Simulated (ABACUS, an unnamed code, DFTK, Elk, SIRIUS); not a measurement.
**Fitting the PBE energy curve of LiCl**

Symmetry: Fm-3m, No. 225, cubic system. The conventional cell has a = 5.130 Å, b = 5.130 Å, c = 5.130 Å, α = 90.00°, β = 90.00°, γ = 90.00°. Cl (site symmetry m-3m) has 6 Li at 2.56 Å as nearest neighbours. Around Li (site symmetry m-3m) lie 6 Cl at 2.56 Å.

The cell was scaled at fixed shape and fractions and run with SIRIUS, PseudoDojo 0.4.1 PBE standard (scalar relativistic), cutoff 1030 eV; PBE, k mesh 9 × 9 × 9 on the cell of 2 atoms, fermi-dirac occupations of 0.05 eV, no spin polarisation, no spin-orbit coupling. Energies are those that the program minimises, any entropy of the smearing included.

| V (Å³/atom) | energy over the lowest row (meV/atom) |
| --- | --- |
| 15.8589 | 9.695 |
| 16.1963 | 4.830 |
| 16.5337 | 1.705 |
| 16.8712 | 0.148 |
| 17.2086 | 0.000 |
| 17.5460 | ? |
| 17.8834 | 3.385 |

Question: Fit the third-order Birch-Murnaghan form, give V0, B0 and B′, and predict the energy left open.

Answer: With y = (V0/V)^(2/3), E = E0 + (9 V0 B0/16) [(y - 1)³ B′ + (y - 1)² (6 - 4y)]. Least squares through the rows shown give V0 = 17.0759 Å³/atom, E0 = -0.101 meV, B0 = 31.75 GPa (1 eV/Å³ = 160.218 GPa) and B′ = 4.31, with a largest miss of 0.001 meV. At V = 17.5460 the form with these constants gives 1.121 meV; the run gave 1.121 meV an atom. Other set-ups at this level, from all their volumes (Å³/atom, GPa): ABACUS, PseudoDojo NC SR 0.4.1 PBE standard, plane waves: V0 17.076, B0 31.75; the unnamed code, unnamed-code PAW (earlier soft set): V0 17.081, B0 31.82; DFTK, PseudoDojo SR PBE 0.4.1 standard (PBE): V0 17.077, B0 31.75; Elk, all-electron APW+lo, large basis: V0 17.083, B0 31.72. Measured volume: 16.97 Å³/atom at 298.15 K (a printed reference work), so the fit lies +0.6 % from it. The runs are for a static lattice.

Wall-clock times with 2 atoms in the input: PBE equation of state in the unnamed code, 5.9 s on one thread. The hosts were shared, and the unnamed code was a development build.
